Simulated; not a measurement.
TaRu:

```
Ta Ru
1.0
     3.18700    0.00000    0.00000
     0.00000    3.18700    0.00000
     0.00000    0.00000    3.18700
Ta Ru
1 1
Direct
  0.50000 0.50000 0.50000
  0.00000 0.00000 0.00000
```

Below is the output of the program for this cell. Logs are shortened: lines on timing, memory, paths and dates and some standing lists are left out, and cuts for length are marked.

```text
Warning: RAYON_NUM_THREADS=2 ignored (pool sized by the plan → 2); use --threads N
Engine: dft, aarch64-unknown-linux-gnu
Pseudopotentials: kind: paw
Pseudopotential: Ta, paw, valence charge 13, recommended cutoff 420 eV (normal), Ta.paw
Pseudopotential: Ru, paw, valence charge 16, recommended cutoff 420 eV (normal), Ru.paw
Functional definition: PBE
  parameter kappa = 0.804
  parameter beta = 0.06672455060314922
  exchange = pbe_x(kappa = kappa, mu = beta*pi^2/3)
  correlation = pbe_c(beta = beta)
Crystal: 2 atoms, lattice volume = 32.370 Å³
Basis set: ecut = 420 eV, 619 PW (Γ), exchange–correlation on 48×48×48 points (8 copies of the dense FFT grid, shifted against one another)
Bands: 19, of which v1, the nominal top of the filled ones, is band 15 counted from 1 (14 counted from 0)
Symmetry: 48 space group operations
Space group: Pm-3m (ITA 221), of the structure as read, at distance tolerance 3.2e-5 Å
k-points: 35 of 512
Non-local potential: Ta, projectors of the file, l = 0: 3, l = 1: 2, l = 2: 2, l = 3: 1
Non-local potential: Ru, projectors of the file, l = 0: 3, l = 1: 2, l = 2: 2, l = 3: 1
PAW form: soft (Blöchl's): semilocal exchange-correlation on the pseudo side does not see the compensation charge
PAW one-centre angular grid: Ta, 590 points (default); XC on 64 Gauss nodes
PAW one-centre angular grid: Ru, 590 points (default); XC on 64 Gauss nodes
Initial density: superposition of atomic densities (neutral atoms: chi_scale 0, normalization atom), corrected by the library's trained network
Initial wavefunctions: pseudopotential atomic-orbital guess
Functional: x = pbe(κ = 0.804, μ = 0.2195149727645171), c = pbe(β = 0.06672455060314922)
SCF iter   1: F=—  HF=-15811.480286 eV  |F-HF|=—  |Δ(HF+E_count)|=         —  Δρ=3.39e-3  dr2=3.82e-3  ethr=1.77e-3  ⟨swp⟩=5.8  Hψ=2877  notcnv=0
preconditioner: auto → none  [insulator: Δε(μ)=0.040 eV  Ē_g=5.415 eV  σ=0.024 eV  W_gap=0.53  n_scr=6 (ndim 8)  ℏωp=23.5 eV  f_vac=0.000  D(μ)=4.27/eV (n_scr^D=80)  ε∞_Penn≈19.9]
SCF iter   2: F=—  HF=-15811.481188 eV  |F-HF|=—  |Δ(HF+E_count)|=   9.02e-4  Δρ=1.88e-3  dr2=1.39e-3  ethr=1.32e-5  ⟨swp⟩=2.0  Hψ=1446  notcnv=0  defer=6
SCF iter   3: F=—  HF=-15811.481153 eV  |F-HF|=—  |Δ(HF+E_count)|=   3.56e-5  Δρ=3.40e-4  dr2=3.17e-5  ethr=4.80e-6  ⟨swp⟩=1.3  Hψ=663  notcnv=0  defer=6
SCF iter   4: F=—  HF=-15811.481128 eV  |F-HF|=—  |Δ(HF+E_count)|=   2.44e-5  Δρ=1.53e-4  dr2=7.90e-6  ethr=1.09e-7  ⟨swp⟩=2.1  Hψ=1157  notcnv=0  defer=6
iter 5 did not close the SCF: its close was put off for the readings that it lacked (scf_convergence_deferred on its scf_iter line)
SCF iter   5: F=-15811.481128 eV  HF=-15811.481128 eV  |F-HF|=2.44e-8  |Δ(HF+E_count)|=   5.65e-7  Δρ=2.62e-5  dr2=8.75e-8  ethr=2.72e-8  ⟨swp⟩=1.6  Hψ=687  notcnv=0  defer=6
SCF iter   6: F=-15811.481128 eV  HF=-15811.481128 eV  |F-HF|=1.59e-9  |Δ(HF+E_count)|=   1.40e-8  Δρ=5.44e-6  dr2=3.48e-9  ethr=3.02e-10  ⟨swp⟩=4.2  Hψ=2811  notcnv=0
SCF 1 converged in 6 iterations: F = -15811.481128 eV  dr2 = 3.48e-9
  greatest PAW one-centre occupation: 0.999 electrons in one spin orbital (limit 2), on the Ta atom at site 0 (counted from 0), in its partial waves of l = 0
SCF converged after 6 iterations
Free energy (F): -15811.481128 eV
Harris-Foulkes:  -15811.481128 eV  (|F-HF|=1.59e-9)
Internal energy: -15811.479976 eV  (E = F + TS)
E sigma→0 (E₀):  -15811.480552 eV
Entropy (-TS):   -0.001152 eV (-0.576 meV/atom)
Fermi energy:    21.094314 eV
--- Per-component energies (eV) ---
  E_band       = -187.297370
  E_kinetic    = 878.901742
  E_local      = -1961.616770  (includes V_loc(G=0)·N_el)
  E_nonlocal   = 357.208562
  E_hartree    = 657.832030
  E_xc         = -408.750599
  E_vxc        = -442.884974  (∫ρ·V_xc dr)
  E_paw        = -11857.233729  (= ΣΔE_a)
  E_vpaw       = -334.569683  (= ΣTr[D̂ρ^β])
  E_aug_tail   = -0.000057  (compensation charges beyond the density's cutoff)
  E_ewald      = -3477.821154
  E_smearing   = -0.001152  (= −TS)
  E_closure    = 0.000000  (closes the sum)
  Σ components = -15811.481128   (vs F -15811.481128, Δ=0.00e0)
--- Forces (eV/Å), atoms counted from 1 ---
  atom   1  Ta    -0.00000000     0.00000000    -0.00000000
  atom   2  Ru    -0.00000000     0.00000000    -0.00000000
  max |Σ_I F_I| component: 6.44e-30 eV/Å
--- Stress (GPa, compression-positive) ---
       -2.862161       0.000000       0.000000
        0.000000      -2.862161       0.000000
        0.000000       0.000000      -2.862161
  P = ⅓ Tr σ = -2.8622 GPa (-28.622 kbar)
--- Band table (eV; the first three rows and the last of 35) ---
  k-point 0: bands = ["-52.0554", "-47.5857", "-22.0338", "-22.0338", "-22.0338", "-13.9313", "-13.9313", "-13.9313", "12.3213", "15.2933", "15.2933", "18.7561", "18.7561", "18.7561", "22.0793", "22.0793", "25.0728", "25.0728", "25.0728"]
  k-point 1: bands = ["-52.0541", "-47.5844", "-22.0470", "-22.0313", "-22.0313", "-13.9789", "-13.9313", "-13.9313", "12.6606", "15.4644", "15.5452", "18.7278", "18.7278", "18.8671", "21.6952", "22.2117", "24.0938", "24.0938", "24.8432"]
  k-point 2: bands = ["-52.0511", "-47.5814", "-22.0788", "-22.0252", "-22.0252", "-14.0921", "-13.9313", "-13.9313", "13.6013", "15.9631", "16.1494", "18.6903", "18.6903", "19.1679", "20.7196", "22.4486", "22.6072", "22.6072", "24.2680"]
  k-point 34: bands = ["-52.0337", "-47.5523", "-22.1078", "-22.1078", "-22.1078", "-14.1906", "-14.1906", "-14.1906", "17.3752", "17.3752", "17.3752", "18.1739", "18.1739", "18.1739", "20.8231", "20.8231", "25.2832", "25.2832", "28.0403"]
```

Q: Write the input and the command behind it.

A: Single point with PBE, no spin polarisation. The files as run (others can give the same):

input.yaml
```yaml
crystal:
  lattice:
    - [3.187, 0.0, 0.0]
    - [0.0, 3.187, 0.0]
    - [0.0, 0.0, 3.187]
  atoms:
    - { symbol: Ta, position: [0.5, 0.5, 0.5] }
    - { symbol: Ru, position: [0.0, 0.0, 0.0] }
hamiltonian:
  xc: pbe
  pseudopotentials: { kind: paw }
kpoints:
  mp_grid: { grid: [8, 8, 8] }
scf:
  occupations: { method: gaussian, width: 0.024 }
output:
  forces: true
  stress: true
  eigenvalues: true
```

Potentials or basis: built-in PAW.
Command:
```console
$ dft run input.yaml --threads 2 --pin off --max-ram 5632MiB --backend cpu --events-out ev --progress --plain --runs-dir out
```

Cost: the PBE single point behind this (2 atoms in its input) took 0.91 s (wall time) on 2 threads of Arm Neoverse V1, with a peak memory of 0.3 GiB. The host was shared with other jobs. The program was a development build.
